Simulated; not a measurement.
All numbers below come from an electronic-structure code, DFT PBE, scalar-relativistic, plane waves, PAW. Cutoff 420 eV, Γ-centred meshes of about 0.25 Å⁻¹ or finer for metals and 0.3 Å⁻¹ for insulators (2π included), Gaussian smearing. Collinear spin where magnetic atoms keep a moment.

All energies are static (0 K, no zero-point motion).

Two forms of GaCo were relaxed alike.

A. (no moments)

```
Ga Co
1.0
     2.88187    0.00000    0.00000
     0.00000    2.88187    0.00000
     0.00000    0.00000    2.88187
Ga Co
1 1
Direct
  0.00000 0.00000 0.00000
  0.50000 0.50000 0.50000
```

B. (ferromagnetic moments up to 0.8 μB)

```
Ga Co
1.0
     3.72581    0.00000    0.00000
    -1.86290    3.22664    0.00000
     0.00000    0.00000    4.83588
Ga Co
2 2
Cartesian
  0.0000 2.1511 1.2090
  1.8629 1.0755 3.6269
  0.0000 0.0000 0.0000
  0.0000 0.0000 2.4179
```

Task: Which would you expect to be lower, and how large is the difference?

Result: A is lower, by 0.31 eV/atom. A has the caesium chloride type, space group Pm-3m (No. 221), 12.0 Å³/atom and no gap on its mesh; B has the nickel arsenide type, space group P6_3/mmc (No. 194), 14.5 Å³/atom and no gap. Counting all near atoms (those within 1.25 times the shortest distance at each site; a plus sign parts nearer from farther groups), A has Ga 8+6, Co 8+6 and B has Ga 6, Co 8. Their magnetic states differ too. The denser one is the lower, and pressure would at first widen the difference. In A, Ga has 8 Co at 2.50 Å and 6 Ga at 2.88 Å; Co is surrounded by 8 Ga at 2.50 Å and 6 Co at 2.88 Å. In B, Ga is surrounded by 6 Co at 2.47 Å; Co is surrounded by 2 Co at 2.42 Å and 6 Ga at 2.47 Å. Both come from trial cells of a structure search. A has the structure into which a cell as deposited in COD relaxes.

Another magnetic order may lie lower. Trial moments fell under 0.15 μB along the way in Pm-3m; another start might hold them. Cells relaxed within their symmetry can be saddle points.

Time and hardware: 5 of the runs behind this (PBE cell relaxation; inputs of 2 to 4 atoms) took 12 s to 2.9 min of wall time each (median 53 s), on one thread of Arm Neoverse V1. Launch command: `dft run input.yaml --threads 1 --pin off --max-ram 2560MiB --backend cpu --events-out ev --progress --plain --runs-dir out`. The hosts were shared, so the times are rough. The program was a development build.
